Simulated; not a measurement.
## GaN: the change of energy above lowest point with volume scale

All results are calculated. Free energy against uniform scaling of the volume at fixed shape and fractions; periodic cell, basis, potentials, k mesh and filling as listed.

The cell before it is scaled or strained (space group Fm-3m, No. 225):
```
GaN
1.0
      0.0000     2.1352     2.1352
      2.1352     0.0000     2.1352
      2.1352     2.1352     0.0000
Ga N
1 1
Direct
  0.00000 0.00000 0.00000
  0.50000 0.50000 0.50000
```

Settings of every row: functional LDA; dispersion none; potentials all-electron LAPW; k mesh 8x8x8; k shift 0x0x0; occupations fermi dirac; smearing width 0.05 eV; spin none.

Limits: coarse k mesh, up to 40 meV an atom off; minimum outside the range; the cell comes from a prototype or a list of computed structures and needn't be the stable phase.

```
row  volume scale  V (Å³/atom)  energy above lowest point (meV/atom)
  1          0.94         9.15                                     0
  2          0.96        9.345                                   3.3
  3          0.98         9.54                                     ?
  4             1        9.735                                  26.3
  5          1.02        9.929                                  44.6
  6          1.04       10.124                                  66.7
  7          1.06       10.319                                  92.2
```

Question: what energy above lowest point should row 3 give?

Worked fit of energy above lowest point. Take u = (V_r/V)^(2/3) − 1 with V_r = 9.832 Å³ an atom, which is twice the finite (Eulerian) strain; such expansions in the strain, on which the Birch-Murnaghan equation of state is built, carry the rest volume and the bulk modulus. The shown rows have u = 0.04909, 0.03445, 0.00663, -0.00652, -0.01932, -0.03172. Least squares give energy above lowest point = 34.94 − 1389.9 × u + 13370 × u² + 9049 × u³ meV/atom; a parabola predicts inner rows, each left out in turn, worse (root mean square 0.19 against 0.038 meV/atom). All shown rows lie on it to the printed digit. The withheld row has u = 0.0203, so the fit gives 34.94 − 1389.9 × (0.0203) + 13370 × (0.0203)² + 9049 × (0.0203)³ = 12.3 meV/atom.

The calculation gave 12.3 meV/atom. The fit meets it to the printed digit.

Cost: 7 timed runs behind this (inputs of 2 atoms) took 4.7 s of wall time each, on one thread of Arm Neoverse V2. The hosts were shared, so the times are rough. The program was a development build.
